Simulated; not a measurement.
# CsCl (Fm-3m): gap against strain (epitaxial in the xy plane)

CsCl (Fm-3m) from a database of computed structures, relaxed with r2SCAN in a plane-wave code, then strained (epitaxial in the xy plane; changes of length per length, axes as in the cell below) with the atoms relaxed again within the symmetry that is left. Space group Fm-3m (No. 225), cubic; conventional cell a = 7.004 Å, 42.95 Å³ an atom. Cs has 6 Cl at 3.50 Å; Cl has 6 Cs at 3.50 Å. Calculated for a static, non-magnetic cell.

```yaml
crystal:
  lattice:
    - [0.00000, 3.50210, 3.50210]
    - [3.50210, 0.00000, 3.50210]
    - [3.50210, 3.50210, 0.00000]
  atoms:
    - { symbol: Cs, position: [0.00000, 0.00000, 0.00000] }
    - { symbol: Cl, position: [0.50000, 0.50000, 0.50000] }
```

Gaps are the least over each mesh (PBE 6×6×6, r2SCAN 6×6×6, HSE06 4×4×4 when unstrained) and the special points, which keep their unstrained names; stress is the change from the unstrained cell, compression positive.

```
strain (%)  free normal strain (%)  gap, PBE (eV)  gap, r2SCAN (eV)  gap, HSE06 (eV)  edges, HSE06  in-plane stress, r2SCAN (GPa)  energy rise, r2SCAN (meV/atom)
      -3.5                   +1.02          5.005             5.556            6.243         X → Γ                          +1.72                            14.7
     -1.81                   +0.54          4.978             5.533            6.216         X → Γ                          +0.77                             3.7
       0.0                    0.00          4.926             5.486            6.170         X → Γ                           0.00                             0.0
      +5.3                   -1.40          4.592             5.150            5.818         X → Γ                          -1.30                            21.5
```

Between zero and the nearest strains the slope of the HSE06 gap against strain is -0.025 eV per percent for negative and -0.066 for positive strain.

The runs are scalar-relativistic, without spin-orbit coupling.

The meshes of the hybrids are coarse, so their gaps aren't converged to the digits shown.

Wall times with 2 atoms in the input: PBE single point (4 runs), 0.7 to 1.6 s each; r2SCAN single point (4 runs), 1.6 to 4 s each; HSE06 single point (4 runs), 20 to 44 s each. They ran on 4 threads of various Arm Neoverse and Intel Xeon processors. Launch command: `dft run input.yaml --threads 4 --pin off --max-ram 5529MiB --backend cpu --events-out ev --progress --plain --runs-dir out`. The times give a sense of scale, and aren't a controlled comparison. The hosts were shared with other jobs. The program was a development build.
